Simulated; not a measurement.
# In2S3: properties at the relaxed cell

This session takes In2S3 and sets out to compare with the cell as listed and compute the optical spectrum.

Program: an electronic-structure code. Level of theory: DFT PBE, scalar-relativistic, plane waves, PAW. These are calculated values, not measurements.

1 further run of the same task is left out (set aside as unsound or not needed).

### Step 1. The starting structure

Symmetry: R-3c, No. 167, trigonal system. The conventional cell has a = 6.664 Å, b = 6.664 Å, c = 17.888 Å, α = 90.00°, β = 90.00°, γ = 120.00°. In (site symmetry 3) is surrounded by 6 S at 2.59 to 2.73 Å. Around S (site symmetry 2) lie 4 In at 2.59 to 2.73 Å.

Structure file:

```
In S
1.0
     3.33184    1.92364    5.96257
    -3.33184    1.92364    5.96257
     0.00000   -3.84727    5.96257
In S
4 6
Direct
  0.35510 0.35510 0.35510
  0.14490 0.14490 0.14490
  0.64490 0.64490 0.64490
  0.85510 0.85510 0.85510
  0.54790 0.95210 0.25000
  0.25000 0.54790 0.95210
  0.95210 0.25000 0.54790
  0.45210 0.04790 0.75000
  0.75000 0.45210 0.04790
  0.04790 0.75000 0.45210
```

This cell was relaxed beforehand with the same method: volume 22.93 Å³/atom, gap on the mesh 0.25 eV.

### Step 2. Back to the database's cell

Input file input.yaml:

```yaml
crystal:
  lattice:
    - [3.2805, 1.8939975581, 5.8566666667]
    - [-3.2805, 1.8939975581, 5.8566666667]
    - [0.0, -3.7879951162, 5.8566666667]
  atoms:
    - { symbol: In, position: [0.355, 0.355, 0.355] }
    - { symbol: In, position: [0.145, 0.145, 0.145] }
    - { symbol: In, position: [0.645, 0.645, 0.645] }
    - { symbol: In, position: [0.855, 0.855, 0.855] }
    - { symbol: S, position: [0.56, 0.94, 0.25] }
    - { symbol: S, position: [0.25, 0.56, 0.94] }
    - { symbol: S, position: [0.94, 0.25, 0.56] }
    - { symbol: S, position: [0.44, 0.06, 0.75] }
    - { symbol: S, position: [0.75, 0.44, 0.06] }
    - { symbol: S, position: [0.06, 0.75, 0.44] }
basis:
  ecutwfc: 420
kpoints:
  mp_grid: { grid: [6, 6, 6] }
hamiltonian:
  xc: pbe
scf:
  occupations: { method: gaussian, width: 0.01 }
output:
  forces: true
  stress: true
  eigenvalues: true
  populations: true
```

Run with:

```
$ dft run input.yaml --threads 2 --pin off --max-ram 5120MiB --backend cpu --events-out ev --progress --plain --runs-dir out
```

What it wrote, shortened:

```text
Warning: RAYON_NUM_THREADS=2 ignored (pool sized by the plan → 2); use --threads N
[...]
Pseudopotentials: kind: paw
Pseudopotential: In, paw, valence charge 13, recommended cutoff 420 eV (normal), In.paw
Pseudopotential: S, paw, valence charge 6, recommended cutoff 420 eV (normal), S.paw
Functional definition: PBE
[...]
Crystal: 10 atoms, lattice volume = 218.334 Å³
Basis set: ecut = 420 eV, 4243 PW (Γ), exchange–correlation on 96×96×96 points (8 copies of the dense FFT grid, shifted against one another)
Bands: 54, of which v1, the nominal top of the filled ones, is band 44 counted from 1 (43 counted from 0)
Symmetry: 12 space group operations
Space group: R-3c (ITA 167), of the structure as read, at distance tolerance 6.0e-5 Å
k-points: 32 of 216
[...]
SCF iter   1: F=—  HF=-27808.767022 eV  |F-HF|=—  |Δ(HF+E_count)|=         —  Δρ=1.09e-3  dr2=1.98e-3  ethr=1.77e-3  ⟨swp⟩=7.5  Hψ=7276  notcnv=0  defer=8
[...]
SCF iter   6: F=-27808.768546 eV  HF=-27808.768546 eV  |F-HF|=5.78e-8  |Δ(HF+E_count)|=   6.50e-7  Δρ=4.60e-6  dr2=5.16e-8  ethr=1.14e-10  ⟨swp⟩=10.9  Hψ=8071  notcnv=0
[...]
SCF converged after 6 iterations
Free energy (F): -27808.768546 eV
[...]
E sigma→0 (E₀):  -27808.768546 eV
Fermi energy:    7.378912 eV
[...]
--- Forces (eV/Å), atoms counted from 1 ---
  atom   1  In     0.00000000     0.00000000    -0.34736341
  atom   2  In     0.00000000    -0.00000000     0.34736341
  atom   3  In    -0.00000000    -0.00000000     0.34736341
  atom   4  In    -0.00000000     0.00000000    -0.34736341
  atom   5  S     -0.67918390    -0.00000000    -0.00000000
  atom   6  S      0.33959195    -0.58819051    -0.00000000
  atom   7  S      0.33959195     0.58819051    -0.00000000
  atom   8  S      0.67918390    -0.00000000    -0.00000000
[...]
--- Stress (GPa, compression-positive) ---
        4.408466       0.000000      -0.000000
       -0.000000       4.408466       0.000000
        0.000000       0.000000       3.238557
  P = ⅓ Tr σ = 4.0185 GPa (40.185 kbar)
--- Band table (eV; the first three rows and the last of 32) ---
[...]
--- Löwdin populations: 10 sites ---
  site symbol       q [e]
     0     In     12.4903
     1     In     12.4903
     2     In     12.4903
     3     In     12.4903
     4      S      6.2933
     5      S      6.2933
     6      S      6.2933
     7      S      6.2933
     8      S      6.2933
     9      S      6.2933
  spilling = 0.003175 (of n_electrons = 88.000000)
```

Wall time 15 s (2 threads of Arm Neoverse V1, shared host); peak memory 0.66 GiB.

Per atom:

```
atom  Löwdin electrons
 In1             12.49
 In2             12.49
 In3             12.49
 In4             12.49
  S5              6.29
  S6              6.29
  S7              6.29
  S8              6.29
  S9              6.29
 S10              6.29
```

The Löwdin counts miss 0.28 of the 88 electrons, which the atomic orbitals do not span, so they are no charges.

### Step 3. Changed: mp_grid.shift [0.5, 0.5, 0.5], preconditioner none

input.yaml: that of step 2 with these lines changed.

```diff
@@ -19,3 +19,3 @@
 kpoints:
-  mp_grid: { grid: [6, 6, 6] }
+  mp_grid: { grid: [6, 6, 6], shift: [0.5, 0.5, 0.5] }
 hamiltonian:
@@ -24,6 +24,6 @@
   occupations: { method: gaussian, width: 0.01 }
+  mixing: { preconditioner: none }
 output:
   forces: true
+  eigenvalues: true
   stress: true
-  eigenvalues: true
-  populations: true
```

Run with:

```
$ dft run input.yaml --threads 2 --pin off --max-ram 5120MiB --backend cpu --events-out ev --progress --plain --runs-dir out
```

What it wrote, shortened:

```text
Warning: RAYON_NUM_THREADS=2 ignored (pool sized by the plan → 2); use --threads N
[...]
[... 4 set-up lines as earlier in the session ...]
[...]
Crystal: 10 atoms, lattice volume = 218.334 Å³
Basis set: ecut = 420 eV, 4243 PW (Γ), exchange–correlation on 96×96×96 points (8 copies of the dense FFT grid, shifted against one another)
Bands: 54, of which v1, the nominal top of the filled ones, is band 44 counted from 1 (43 counted from 0)
[... 2 set-up lines as earlier in the session ...]
k-points: 28 of 216
[...]
SCF iter   1: F=—  HF=-27808.767310 eV  |F-HF|=—  |Δ(HF+E_count)|=         —  Δρ=1.09e-3  dr2=1.99e-3  ethr=1.77e-3  ⟨swp⟩=7.4  Hψ=6253  notcnv=0  defer=5
[...]
SCF iter   6: F=-27808.769043 eV  HF=-27808.769043 eV  |F-HF|=1.78e-9  |Δ(HF+E_count)|=   5.05e-8  Δρ=3.03e-6  dr2=2.32e-8  ethr=1.14e-10  ⟨swp⟩=9.8  Hψ=6523  notcnv=0
[...]
SCF converged after 6 iterations
Free energy (F): -27808.769043 eV
[...]
E sigma→0 (E₀):  -27808.769043 eV
Fermi energy:    7.519339 eV
[...]
--- Forces (eV/Å), atoms counted from 1 ---
  atom   1  In     0.00000000     0.00000000    -0.34690234
  atom   2  In     0.00000000     0.00000000     0.34690234
  atom   3  In    -0.00000000    -0.00000000     0.34690234
  atom   4  In    -0.00000000     0.00000000    -0.34690234
  atom   5  S     -0.67863198     0.00000000     0.00000000
  atom   6  S      0.33931599    -0.58771254    -0.00000000
  atom   7  S      0.33931599     0.58771254     0.00000000
  atom   8  S      0.67863198     0.00000000    -0.00000000
[...]
--- Stress (GPa, compression-positive) ---
        4.414796       0.000000       0.000000
        0.000000       4.414796       0.000000
        0.000000      -0.000000       3.240886
  P = ⅓ Tr σ = 4.0235 GPa (40.235 kbar)
--- Band table (eV; the first three rows and the last of 28) ---
[...]
```

Run time: 11 s. Hardware: 2 threads of Arm Neoverse V1, shared host; peak memory 0.63 GiB.

```
    run     ending  energy change  pressure (GPa)  gap (eV)  force (eV/Å)  cycles  time
 step 2  converged              0             4.0      0.57          0.68       6  15 s
variant  converged   0.0 meV/atom             4.0      0.93          0.68       6  11 s
```

Changing the k-point mesh and mixing moves the energy by 0.0 meV/atom, and the gap on the mesh goes from 0.57 to 0.93 eV. Sampling errors of the energy have no fixed sign. A gap read on a mesh depends on which points the mesh holds, and a coarse mesh shifts the density too.

### Step 4. Atoms relaxed in the listed cell

input.yaml: that of step 2 with these lines changed.

```diff
@@ -28,2 +28,5 @@
   eigenvalues: true
-  populations: true
+relax:
+  adjacent_minimum: "off"
+  f_tol: 0.01
+  max_steps: 40
```

Run with:

```
$ dft run input.yaml --threads 2 --pin off --max-ram 5120MiB --backend cpu --events-out ev --progress --plain --runs-dir out
```

What it wrote, shortened:

```text
Warning: output.stress: scf.convergence.dr2_threshold = 1e-7 eV (the SCF's general default) is looser than the 1e-9 eV advised for a printed stress (1e-10 eV for each atom of the cell: 10). What an SCF threshold leaves in a stress goes as its square root, and in the free energy as the [...]
Warning: RAYON_NUM_THREADS=2 ignored (pool sized by the plan → 2); use --threads N
[...]
[... 4 set-up lines as earlier in the session ...]
[...]
Crystal: 10 atoms, lattice volume = 218.334 Å³
Basis set: ecut = 420 eV, 4243 PW (Γ), exchange–correlation on 96×96×96 points (8 copies of the dense FFT grid, shifted against one another)
Bands: 54, of which v1, the nominal top of the filled ones, is band 44 counted from 1 (43 counted from 0)
[... 2 set-up lines as earlier in the session ...]
k-points: 32 of 216
[...]
        0.000000       4.038360       0.000000
        0.000000       0.000000       3.659773
  P = ⅓ Tr σ = 3.9122 GPa (39.122 kbar)
--- Band table (eV; the first three rows and the last of 32) ---
[...]
--- Relaxed structure (6 steps of the walk, 5 accepted, 0 SCFs on fresh bases) ---
  F+E_penalty+E_count = -27808.92663520 eV   max|allowed force component| = 3.737e-4 eV/Å
  atoms:
    - { symbol: In, position: [0.3558314708400242, 0.3558314708400242, 0.3558314708400242] }
    - { symbol: In, position: [0.14416852915997577, 0.14416852915997577, 0.14416852915997574] }
    - { symbol: In, position: [0.6441685291599758, 0.6441685291599758, 0.6441685291599758] }
    - { symbol: In, position: [0.8558314708400243, 0.8558314708400243, 0.8558314708400244] }
    - { symbol: S, position: [0.5476768034965797, 0.9523231965034205, 0.2500000000000001] }
    - { symbol: S, position: [0.2500000000000001, 0.5476768034965797, 0.9523231965034205] }
    - { symbol: S, position: [0.9523231965034205, 0.25000000000000006, 0.5476768034965797] }
    - { symbol: S, position: [0.45232319650342057, 0.047676803496579545, 0.75] }
    - { symbol: S, position: [0.75, 0.45232319650342057, 0.047676803496579545] }
    - { symbol: S, position: [0.04767680349657949, 0.75, 0.45232319650342057] }
```

Run time: 71 s. Hardware: 2 threads of Arm Neoverse V1, shared host; peak memory 0.68 GiB.

Relaxation path:

```csv
step,E - E(step 1) (eV/cell),largest force component (eV/Å)
1,0.0000,0.6792
2,0.0172,0.7057
3,-0.1553,0.0793
4,-0.1569,0.0446
5,-0.1581,0.0004
6,-0.1581,0.0004
```

Step 1 is the start. Step 2 was tried and not accepted.

### Step 5. Changing settings: dr2_threshold 1.0e-08, accuracy low

Input file input.yaml:

```yaml
crystal:
  lattice:
    - [3.2805, 1.8939975581, 5.8566666667]
    - [-3.2805, 1.8939975581, 5.8566666667]
    - [0.0, -3.7879951162, 5.8566666667]
  atoms:
    - { symbol: In, position: [0.3558314708, 0.3558314708, 0.3558314708] }
    - { symbol: In, position: [0.1441685292, 0.1441685292, 0.1441685292] }
    - { symbol: In, position: [0.6441685292, 0.6441685292, 0.6441685292] }
    - { symbol: In, position: [0.8558314708, 0.8558314708, 0.8558314708] }
    - { symbol: S, position: [0.5476768035, 0.9523231965, 0.25] }
    - { symbol: S, position: [0.25, 0.5476768035, 0.9523231965] }
    - { symbol: S, position: [0.9523231965, 0.25, 0.5476768035] }
    - { symbol: S, position: [0.4523231965, 0.0476768035, 0.75] }
    - { symbol: S, position: [0.75, 0.4523231965, 0.0476768035] }
    - { symbol: S, position: [0.0476768035, 0.75, 0.4523231965] }
basis:
  ecutwfc: 420
kpoints:
  mp_grid: { grid: [6, 6, 6] }
hamiltonian:
  xc: pbe
scf:
  occupations: { method: gaussian, width: 0.01 }
  convergence: { dr2_threshold: 1.0e-08 }
output:
  forces: true
  eigenvalues: true
  stress: true
accuracy: low
```

Run with:

```
$ dft run input.yaml --threads 2 --pin off --max-ram 5120MiB --backend cpu --events-out ev --progress --plain --runs-dir out
```

What it wrote, shortened:

```text
Warning: output.stress: scf.convergence.dr2_threshold = 1e-8 eV is looser than the 1e-9 eV advised for a printed stress (1e-10 eV for each atom of the cell: 10). What an SCF threshold leaves in a stress goes as its square root, and in the free energy as the threshold itself, and one [...]
Warning: RAYON_NUM_THREADS=2 ignored (pool sized by the plan → 2); use --threads N
[...]
[... 4 set-up lines as earlier in the session ...]
[...]
Crystal: 10 atoms, lattice volume = 218.334 Å³
Basis set: ecut = 420 eV, 4243 PW (Γ), exchange–correlation on 96×96×96 points (8 copies of the dense FFT grid, shifted against one another)
Bands: 54, of which v1, the nominal top of the filled ones, is band 44 counted from 1 (43 counted from 0)
[... 2 set-up lines as earlier in the session ...]
k-points: 32 of 216
[...]
SCF iter   1: F=—  HF=-27808.925475 eV  |F-HF|=—  |Δ(HF+E_count)|=         —  Δρ=1.06e-3  dr2=1.68e-3  ethr=1.77e-3  ⟨swp⟩=7.4  Hψ=7411  notcnv=0  defer=6
[...]
SCF iter   7: F=-27808.926635 eV  HF=-27808.926635 eV  |F-HF|=1.70e-9  |Δ(HF+E_count)|=   5.37e-8  Δρ=8.96e-7  dr2=1.88e-9  ethr=1.14e-11  ⟨swp⟩=10.3  Hψ=7165  notcnv=0
[...]
SCF converged after 7 iterations
Free energy (F): -27808.926635 eV
[...]
E sigma→0 (E₀):  -27808.926635 eV
Fermi energy:    7.406576 eV
[...]
--- Forces (eV/Å), atoms counted from 1 ---
  atom   1  In     0.00000000    -0.00000000     0.00004478
  atom   2  In     0.00000000     0.00000000    -0.00004478
  atom   3  In    -0.00000000     0.00000000    -0.00004478
  atom   4  In    -0.00000000    -0.00000000     0.00004478
  atom   5  S      0.00036163     0.00000000    -0.00000000
  atom   6  S     -0.00018081     0.00031318     0.00000000
  atom   7  S     -0.00018081    -0.00031318     0.00000000
  atom   8  S     -0.00036163     0.00000000     0.00000000
[...]
--- Stress (GPa, compression-positive) ---
        4.038375       0.000000      -0.000000
        0.000000       4.038375       0.000000
        0.000000       0.000000       3.659878
  P = ⅓ Tr σ = 3.9122 GPa (39.122 kbar)
--- Band table (eV; the first three rows and the last of 32) ---
[...]
```

Run time: 12 s. Hardware: 2 threads of Arm Neoverse V1, shared host; peak memory 0.65 GiB.

```
    run     ending  energy change  pressure (GPa)  gap (eV)  force (eV/Å)  cycles  time
 step 4  converged              0             3.9      0.60          0.00       -  71 s
variant  converged   0.0 meV/atom             3.9      0.60          0.00       7  12 s
```

The changed convergence setting doesn't alter the result here (within 0.5 meV/atom).

[end of part 1 of 2]
